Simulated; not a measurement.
Wanted: the native input for a run.

* Task: relaxation of cell and atoms
* Functional: BLYP
* Potentials or basis: built-in PAW
* Cutoff: 420 eV (not typed: the program's choice for these potentials)
* k mesh: 8 × 8 × 8
* Occupations: fermi-dirac, width 0.05 eV
* Spin: no spin polarisation

TaRu:

```
CELL_PARAMETERS angstrom
3.18700 0.00000 0.00000
0.00000 3.18700 0.00000
0.00000 0.00000 3.18700
ATOMIC_POSITIONS crystal
Ta 0.50000 0.50000 0.50000
Ru 0.00000 0.00000 0.00000
```

The input as run:

input.yaml

```yaml
crystal:
  lattice:
    - [3.187, 0.0, 0.0]
    - [0.0, 3.187, 0.0]
    - [0.0, 0.0, 3.187]
  atoms:
    - { symbol: Ta, position: [0.5, 0.5, 0.5] }
    - { symbol: Ru, position: [0.0, 0.0, 0.0] }
hamiltonian:
  xc: blyp
  pseudopotentials: { kind: paw }
kpoints:
  mp_grid: { grid: [8, 8, 8] }
scf:
  occupations: { method: fermi_dirac, width: 0.05 }
output:
  forces: true
  stress: true
  eigenvalues: true
  write_density: true
  write_potential: true
  elf: true
  volumetric_format: npy
relax:
  f_tol: 0.01
  max_steps: 40
  cell: { stress_tol: 0.05 }
```

Potentials or basis: built-in PAW.

Run with:

```sh
$ dft run input.yaml --threads 2 --pin off --max-ram 5632MiB --backend cpu --events-out ev --progress --plain --runs-dir out
```

Results of the run:

```json
{
  "Relaxed volume": "16.62 Å³/atom",
  "Relaxed cell": "a = 3.215 Å, b = 3.215 Å, c = 3.215 Å, α = 90.00°, β = 90.00°, γ = 90.00°",
  "Space group after relaxing (to 0.05 Å)": "Pm-3m (No. 221)",
  "Energy gained by relaxing": "8.2 meV/atom",
  "Ionic steps": "4",
  "Pressure after relaxing": "0.0 GPa",
  "Band gap on the k mesh": "none (metal or under the smearing width)"
}
```

Caveat: the plane-wave basis is chosen anew once the cell has moved, so the energies of steps on either side of that aren't comparable; the PAW data sets come from PBE, with cores solved anew for the run's functional, which leaves a small shift of forces and pressure.

Wall time 4.8 s on 2 threads of Arm Neoverse V1 (shared host), peak memory 0.32 GiB.
